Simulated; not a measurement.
Runs of the program on HgS. The structure is cubic, space group Fm-3m (No. 225). Conventional cell: a = 5.582 Å, b = 5.582 Å, c = 5.582 Å, α = 90.00°, β = 90.00°, γ = 90.00°. Around Hg (site symmetry m-3m) lie 6 S at 2.79 Å. S (site symmetry m-3m) has 6 Hg at 2.79 Å as nearest neighbours. Measurements of this composition are mostly on another form, of space group No. 152.

```csv
task,level,k mesh,smearing,atoms under strain,q mesh,points for each segment of the path,gap on the mesh (eV),pressure (GPa)
elastic constants,PBEsol,6 × 6 × 6,fermi-dirac 0.05 eV,relaxed,-,-,none,-4.6
phonons,PBEsol,6 × 6 × 6,fermi-dirac 0.05 eV,-,2 × 2 × 2,8,none,-
single point,RPBE,8 × 8 × 8,gaussian 0.1 eV,-,-,-,none,(a)
single point,LDA,8 × 8 × 8,gaussian 0.02 eV,-,-,-,none,-7.2
single point,PBE,8 × 8 × 8,gaussian 0.1 eV,-,-,-,none,-0.6
```

Alike in all rows: potentials or basis built-in PAW; no spin polarisation; cell as given; cutoff (eV) 420.

Problem. Fill in the values left out.

Solution. (a) 1.9.

Caveats: the PAW data sets come from PBE, with cores solved anew for the run's functional, which leaves a small shift of forces and pressure (some runs); the cell is more than 3 GPa from zero pressure, which shifts response properties (some runs); the elastic tensor has a negative eigenvalue, so either the cell is unstable as it stands or the mesh is too thin (some runs); some modes are imaginary (some runs).

A k mesh can miss the band edges, and the runs leave out spin-orbit coupling on Hg.

A gap of «none» marks a metal or a gap under the smearing width.

Wall time of the runs: RPBE single point (2 atoms), 0.6 s; LDA single point (2 atoms), 0.75 s; PBE single point (2 atoms), 1.8 s; PBEsol elastic-constant run (2 atoms), 3 s; PBEsol phonon run, 13 s. They ran on 2 threads of Intel Xeon Platinum 8488C (Sapphire Rapids). This isn't a like-for-like benchmark. The hosts were shared, so the times are rough. The program was a development build.
